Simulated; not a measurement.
Runs of the program on LiO. It takes space group Pm-3m (No. 221, cubic). Conventional cell: a = 2.538 Å, b = 2.538 Å, c = 2.538 Å, α = 90.00°, β = 90.00°, γ = 90.00°. O (site symmetry m-3m) has 8 Li at 2.20 Å as nearest neighbours. Li (site symmetry m-3m) is surrounded by 8 O at 2.20 Å. The cell comes from a database or a generator and needn't be the stable form of this composition.

| task | level | cell | smearing | gap on the mesh (eV) | pressure (GPa) | relaxed volume (Å³/atom) |
| --- | --- | --- | --- | --- | --- | --- |
| relaxation of cell and atoms | BLYP+D4 | relaxed | fermi-dirac 0.05 eV | none | 0.0 | (a) |
| single point | PBE | as given | gaussian 0.029 eV | none | -4.4 | - |
| single point | PBE | as given | gaussian 0.03 eV | none | -4.4 | - |
| relaxation of cell and atoms | BLYP+D3(BJ) | relaxed | fermi-dirac 0.05 eV | none | 0.0 | 7.16 |

Alike in all rows: potentials or basis built-in PAW; no spin polarisation; k mesh 10 × 10 × 10; cutoff (eV) 420.

Question: Fill in the values left out.

Answer: (a) 7.64.

Caveats: an odd number of electrons without spin polarisation forces a metal; a magnetic or distorted state may lie lower; the plane-wave basis is chosen anew once the cell has moved, so the energies of steps on either side of that aren't comparable (some runs); pairwise dispersion overbinds metals, which lowers pressure and volume (some runs); the PAW data sets come from PBE, with cores solved anew for the run's functional, which leaves a small shift of forces and pressure (some runs).

A gap of «none» marks a metal or a gap under the smearing width.

Wall times with 2 atoms in the input: PBE single point (2 runs), 0.57 to 2.1 s each; BLYP+D3(BJ) cell relaxation, 4.2 s; BLYP+D4 cell relaxation, 7.1 s. They ran on 2 threads of Intel Xeon at 2.7 GHz. Launch command: `dft run input.yaml --threads 2 --pin off --max-ram 5632MiB --backend cpu --events-out ev --progress --plain --runs-dir out`. The times give a sense of scale, and aren't a controlled comparison. The hosts were shared, and the program was a development build.
